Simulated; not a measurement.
Runs of the program on EuZn2As2. The structure is trigonal, space group P-3m1 (No. 164). The conventional cell has a = 4.207 Å, b = 4.207 Å, c = 7.088 Å, α = 90.00°, β = 90.00°, γ = 120.00°. Eu (site symmetry -3m) has 6 As at 3.08 Å as nearest neighbours. As (site symmetry 3m) has 4 Zn at 2.53 to 2.59 Å as nearest neighbours. Zn (site symmetry 3m) has 4 As at 2.53 to 2.59 Å as nearest neighbours. The cell is a database's computed one.

```tsv
task	level	spin	cell	k mesh	points for each segment of the path	gap on the mesh (eV)	pressure (GPa)	moment (μB)	relaxed volume (Å³/atom)	largest force (eV/Å)
relaxation of cell and atoms	LDA	collinear, ferromagnetic start	relaxed	7 × 7 × 4	-	-	0.0	6.95	20.04	-
band structure	LDA	collinear, ferromagnetic start	as given	7 × 7 × 4	14	none	-4.8	6.95	-	(b)
relaxation of cell and atoms	PBE+D4	collinear, ferromagnetic start	relaxed	7 × 7 × 4	-	-	0.0	6.96	21.14	-
relaxation of cell and atoms	PBEsol+D3(BJ)	collinear, ferromagnetic start	relaxed	7 × 7 × 4	-	-	0.0	6.97	19.86	-
band structure	PBE	non-collinear, ferromagnetic start, SOC	as given	5 × 5 × 3	14	none	1.2	6.88	-	(a)
relaxation of cell and atoms	PBEsol+D4	collinear, ferromagnetic start	relaxed	7 × 7 × 4	-	none	0.0	6.96	20.32	-
```

Alike in all rows: potentials or basis built-in PAW; cutoff (eV) 420; smearing fermi-dirac 0.05 eV.

Q: Estimate the missing entries.

A: (a) 0.18; (b) 0.05.

Caveats: a cell with one magnetic atom can't hold antiferromagnetic order, which such compounds often take; without U or exact exchange the f levels are misplaced, which can close gaps and shift moments and volumes; spin-orbit coupling is left out, which moves the levels of the heavy elements (some runs); the plane-wave basis is chosen anew once the cell has moved, so the energies of steps on either side of that aren't comparable (some runs); the PAW data sets come from PBE, with cores solved anew for the run's functional, which leaves a small shift of forces and pressure (some runs); the thresholds are loose for stress (some runs); pairwise dispersion overbinds metals, which lowers pressure and volume (some runs).

A k mesh can miss the band edges, and rows without SOC leave out spin-orbit coupling on As, Eu.

A gap of «none» marks a metal or a gap under the smearing width.

Wall times with 5 atoms in the input: PBE+D4 cell relaxation, 17 s; PBEsol+D3(BJ) cell relaxation, 19 s; PBEsol+D4 cell relaxation, 21 s; LDA band structure, 35 s; LDA cell relaxation, 61 s; PBE band structure with spin-orbit coupling, 7.8 min. They ran on 2 threads of AMD EPYC 9R45 (Zen 5) or Intel Xeon Platinum 8488C (Sapphire Rapids). Launch command: `dft run input.yaml --threads 2 --pin off --max-ram 5632MiB --backend cpu --events-out ev --progress --plain --runs-dir out`. Each time covers all that its run computed. The hosts were shared with other jobs. The program was a development build.
